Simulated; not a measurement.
Computed with DFT, PBE, PAW with the program's default frozen-core files, scalar-relativistic.

Each compound is held at the geometry listed; prototypes and MP cells needn't be known phases (conventional cell, sites, settings):

YN: Fm-3m, a = 4.88 Å, b = 4.88 Å, c = 4.88 Å, α = 90.00°, β = 90.00°, γ = 90.00°; Y 4a (0.000 0.000 0.000), N 4b (0.500 0.000 0.000); COD 9008768, reported; 9×9×9 k mesh, smearing 0.03 eV, no spin
YP: Fm-3m, a = 5.66 Å, b = 5.66 Å, c = 5.66 Å, α = 90.00°, β = 90.00°, γ = 90.00°; Y 4b (0.500 0.000 0.000), P 4a (0.000 0.000 0.000); COD 1537922, reported; 11×11×11 k mesh, smearing 0.05 eV, no spin
YSe: Fm-3m, a = 5.75 Å, b = 5.75 Å, c = 5.75 Å, α = 90.00°, β = 90.00°, γ = 90.00°; Y 4a (0.000 0.000 0.000), Se 4b (0.500 0.000 0.000); COD 1527462, reported; 7×7×7 k mesh, smearing 0.03 eV, no spin
YS: Fm-3m, a = 5.49 Å, b = 5.49 Å, c = 5.49 Å, α = 90.00°, β = 90.00°, γ = 90.00°; Y 4b (0.500 0.000 0.000), S 4a (0.000 0.000 0.000); COD 1539528, reported; 8×8×8 k mesh, smearing 0.01 eV, no spin
YAs: Fm-3m, a = 5.79 Å, b = 5.79 Å, c = 5.79 Å, α = 90.00°, β = 90.00°, γ = 90.00°; Y 4a (0.000 0.000 0.000), As 4b (0.500 0.000 0.000); COD 9008767, reported; 10×10×10 k mesh, smearing 0.05 eV, no spin

Semilocal functionals give too small gaps and can close them; gaps under 0.4 eV may also close off the mesh.

The table gives the Bader charge on Y.

```csv
compound,charge,gap
YN (Fm-3m),+1.88 e,0.18 eV
YP (Fm-3m),?,none
YSe (Fm-3m),+1.59 e,none
YS (Fm-3m),?,none
YAs (Fm-3m),+1.71 e,none
```

(1) What belongs in the row "YP (Fm-3m)", column "charge"?

(2) What belongs in the row "YS (Fm-3m)", column "charge"?

Answers

(1) +1.76 e.

(2) +1.65 e.

Time and hardware: 5 timed runs behind this (inputs of 2 atoms) needed 6.6 to 51 s of wall time each (median 14 s), on one thread (processor not recorded). The program was a development build.
